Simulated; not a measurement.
Input and command of a calculation (plane waves; scalar-relativistic PAW potentials unless the input names others):

```yaml
crystal:
  lattice:
    - [3.9060884189, 0.0, 0.0]
    - [0.0, 3.9060884189, 0.0]
    - [0.0, 0.0, 8.2837891341]
  atoms:
    - { symbol: Bi, position: [0.0, 0.5, 0.1513392079] }
    - { symbol: Bi, position: [0.5, 0.0, 0.8486607921] }
    - { symbol: Br, position: [0.0, 0.5, 0.6622628638] }
    - { symbol: Br, position: [0.5, 0.0, 0.3377371362] }
    - { symbol: O, position: [0.0, 0.0, 0.0] }
    - { symbol: O, position: [0.5, 0.5, 0.0] }
basis:
  ecutwfc: 420
kpoints:
  mp_grid: { grid: [8, 8, 4] }
hamiltonian:
  xc: pbesol
scf:
  occupations: { method: fermi_dirac, width: 0.3 }
  n_extra_bands: 0
  max_iter: 100
output:
  forces: true
  eigenvalues: true
  stress: true
```

```bash
dft run input.yaml --threads 2 --pin off --max-ram 5120MiB --backend cpu --events-out ev --progress --plain --runs-dir out
```

Problem. What will the program do with this input?

Solution. The program refuses it, because of too few bands (scf.n_extra_bands: not typed → 0). Also changed, but not at fault: scf.occupations: {"method": "gaussian", "width": 0.05} → {"method": "fermi_dirac", "width": 0.3}. With the sound run's settings it is accepted.

Abridged log:
```
Error: inconsistent input (scf.n_extra_bands, scf.occupations.method): n_bands = 28 leaves no empty band above the 28 bands per channel that the deck's 56 electrons occupy, and the occupations search for the Fermi level (a smearing at a finite width, or tetrahedra): a level found among occupied bands alone can fill a metal as an insulator; raise scf.n_extra_bands until at least 29 bands are solved (omitted, it auto-derives to 38) (see scf.n_extra_bands in the input reference)
```